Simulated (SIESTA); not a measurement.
# SiC (Moissanite 3C) (F-43m) in SIESTA: a series of runs, part 2 of 2

SIESTA 5.4.2. Earlier steps stand in the parts before.

### Step 3. Optical spectrum, PBE

The input, SiC.fdf:

```
SystemName                      SiC
SystemLabel                     SiC
NumberOfSpecies                 2
NumberOfAtoms                   2
%block ChemicalSpeciesLabel
  1  14 Si
  2   6 C
%endblock ChemicalSpeciesLabel

LatticeConstant                 1.0 Ang
%block LatticeVectors
     0.0000000000     2.1790000000     2.1790000000
     2.1790000000     0.0000000000     2.1790000000
     2.1790000000     2.1790000000     0.0000000000
%endblock LatticeVectors
AtomicCoordinatesFormat         Fractional
%block AtomicCoordinatesAndAtomicSpecies
     0.0000000000     0.0000000000     0.0000000000  1  Si
     0.7500000000     0.7500000000     0.7500000000  2  C
%endblock AtomicCoordinatesAndAtomicSpecies

%block kgrid.MonkhorstPack
   10   0   0  0.0
    0  10   0  0.0
    0   0  10  0.0
%endblock kgrid.MonkhorstPack
XC.Functional                   GGA
XC.Authors                      PBE
PAO.BasisSize                   DZP
PAO.EnergyShift                 0.003 Ry
Mesh.Cutoff                     500 Ry
OccupationFunction              FD
ElectronicTemperature           0.05 eV
MaxSCFIterations                120
SCF.MustConverge                false
SCF.Mixer.Method                Pulay
SCF.Mixer.Weight                0.25
SCF.Mixer.History               8
SCF.DM.Tolerance                5.0e-05
SCF.H.Tolerance                 1.0e-03 eV
WriteForces                     true
Charge.Mulliken                 end
OpticalCalculation              true
Optical.Energy.Minimum          0.0 eV
Optical.Energy.Maximum          30 eV
Optical.Broaden                 0.3 eV
%block Optical.Mesh
  10 10 10
%endblock Optical.Mesh
Optical.OffsetMesh              true
Optical.PolarizationType        polycrystal
```

Potentials or basis: PseudoDojo 0.4 standard (PBE files), DZP (energy shift 0.003 Ry).

Launch:

```console
> siesta SiC.fdf > SiC.out 2>&1
```

SiC.out:

```text
Version         : 5.4.2

[... 6 lines left out ...]
 NOTE: Please see the manual for full details and compatibility measures.

reinit: Reading from file SiC.fdf

reinit: -----------------------------------------------------------------------
reinit: System Name: SiC
reinit: -----------------------------------------------------------------------
reinit: System Label: SiC
reinit: -----------------------------------------------------------------------

initatom: Reading input for the pseudopotentials and atomic orbitals ----------
Species number:   1 Atomic number:   14 Label: Si
Species number:   2 Atomic number:    6 Label: C

Ground state valence configuration (from tables):   3s02  3p02  3d00  4f00
Ground state valence configuration (from tables):   2s02  2p02  3d00  4f00

---- Processing specs for species: Si
Reading pseudopotential information in PSML from:
  Si.psml
PSML file version: 1.1
Using libxc ids:  101 130
GGA--PBE XC_GGA_X_PBE--XC_GGA_C_PBE pb

---- Processing specs for species: C
Reading pseudopotential information in PSML from:
  C.psml
[... 586 lines left out ...]
    Basis Pressure for species 1(Si) :      0.2000000 GPa
    Basis Pressure for species 2(C) :      0.2000000 GPa

    Orbital volume contribution        =           1.739117 eV
    (Free)E + p_basis*V_orbitals       =        -277.388800 eV
    (Free)Eharris+ p_basis*V_orbitals  =        -277.388800 eV

mulliken: Atomic and Orbital Populations:

Species: Si
Atom  Qatom  Qorb
               3s      3s      3py     3pz     3px     3py     3pz     3px
               3Pdxy   3Pdyz   3Pdz2   3Pdxz   3Pdx2-y2
   1  3.999   1.113   0.116   0.070   0.070   0.070   0.523   0.523   0.523
              0.228   0.228   0.154   0.228   0.154

Species: C
Atom  Qatom  Qorb
               2s      2s      2py     2pz     2px     2py     2pz     2px
               3Pdxy   3Pdyz   3Pdz2   3Pdxz   3Pdx2-y2
   2  4.001   0.596   0.488   0.234   0.234   0.234   0.708   0.708   0.708
              0.021   0.021   0.014   0.021   0.014

mulliken: Qtot =        8.000

Mulliken Atomic Populations:
Atom #   charge [q] valence [e]  Species
     1     0.001067    3.998933  Si
     2    -0.001067    4.001067  C
 Total     0.000000

Optical: Performing optical calculation:

Optical: Polarization type       = polycrystal
Optical: Minimum of energy range =   0.0000 Ry
Optical: Maximum of energy range =   2.2050 Ry
Optical: Gaussian broadening     =   0.0220 Ry
Optical: Scissor operator        =   0.0000 Ry
Optical: Number of bands         =       26
Optical: Number of electrons     =        8
Optical: BZ mesh dimensions      =   10  10  10

Optical: Checking f-sum rule  0.799440
Optical: For insulators and closed shell systems
Optical: this number should be close to 1 if an enough
Optical: number of unoccupied bands have been included

Job completed
```

Results:

- Free energy: -279.1279 eV
- Pressure: 6.2 GPa
- Band gap on the k mesh: 1.35 eV, indirect (least direct gap 4.56 eV)

Dielectric function (mean over the directions given):
| energy (eV) | real part | imaginary part |
| --- | --- | --- |
| 0.27 | 6.94 | 0.00 |
| 0.72 | 6.99 | 0.00 |
| 1.26 | 7.11 | 0.00 |
| 1.71 | 7.28 | 0.00 |
| 2.25 | 7.57 | 0.00 |
| 2.79 | 8.00 | 0.00 |
| 3.24 | 8.50 | 0.00 |
| 3.78 | 9.42 | 0.00 |
| 4.23 | 10.81 | 0.06 |
| 4.77 | 13.05 | 1.94 |
| 5.31 | 14.66 | 5.01 |
| 5.76 | 14.98 | 7.74 |
| 6.30 | 14.28 | 12.54 |
| 6.84 | 8.62 | 21.14 |
| 7.29 | -1.87 | 16.75 |
| 7.83 | 0.23 | 9.77 |
| 8.28 | 1.57 | 13.89 |
| 8.82 | -4.05 | 12.48 |
| 9.36 | -5.20 | 7.70 |
| 9.81 | -5.28 | 6.69 |
| 10.35 | -3.97 | 5.05 |
| 10.80 | -4.35 | 4.50 |
| 11.34 | -4.11 | 2.69 |
| 11.88 | -2.34 | 2.20 |
| 12.33 | -2.62 | 3.13 |
| 12.87 | -2.65 | 1.80 |
| 13.41 | -2.14 | 1.50 |
| 13.86 | -1.83 | 1.55 |
| 14.40 | -1.83 | 1.42 |
| 14.85 | -1.75 | 1.17 |
| 15.39 | -1.34 | 1.02 |
| 15.93 | -1.47 | 0.98 |
| 16.38 | -1.29 | 0.64 |
| 16.92 | -1.07 | 0.54 |
| 17.37 | -0.91 | 0.50 |
| 17.91 | -0.79 | 0.46 |
| 18.45 | -0.65 | 0.36 |
| 18.90 | -0.57 | 0.37 |
| 19.44 | -0.47 | 0.29 |
| 19.98 | -0.35 | 0.22 |

Caveat: spectra need much finer meshes, so this one isn't converged; independent-particle spectra lack excitons; the basis of atomic orbitals isn't converged, which shifts pressures, moduli and gaps.

### Step 4. Against experiment

Step 2. A measured gap of SiC is 2.4 eV (indirect; quoted in “Insight into the structural, elastic and electronic properties of a new orthorhombic 6O-SiC polytype”, 2020, pmc:7200658); the calculated 1.22 eV misses it by -1.18 eV. The value is that of PBEsol in an atomic basis (PseudoDojo 0.4 standard (PBEsol files), DZP (energy shift 0.003 Ry)), whose error adds to the functional's,, without temperature or zero-point motion. Semilocal functionals fall short of measured gaps as a rule.

Step 3. A measured gap of SiC is 2.4 eV (indirect; quoted in “Insight into the structural, elastic and electronic properties of a new orthorhombic 6O-SiC polytype”, 2020, pmc:7200658); the calculated 1.35 eV misses it by -1.05 eV. The value is that of PBE in an atomic basis (PseudoDojo 0.4 standard (PBE files), DZP (energy shift 0.003 Ry)), whose error adds to the functional's, on a finite k mesh, which can miss the band edges, without temperature or zero-point motion. Semilocal functionals fall short of measured gaps as a rule.
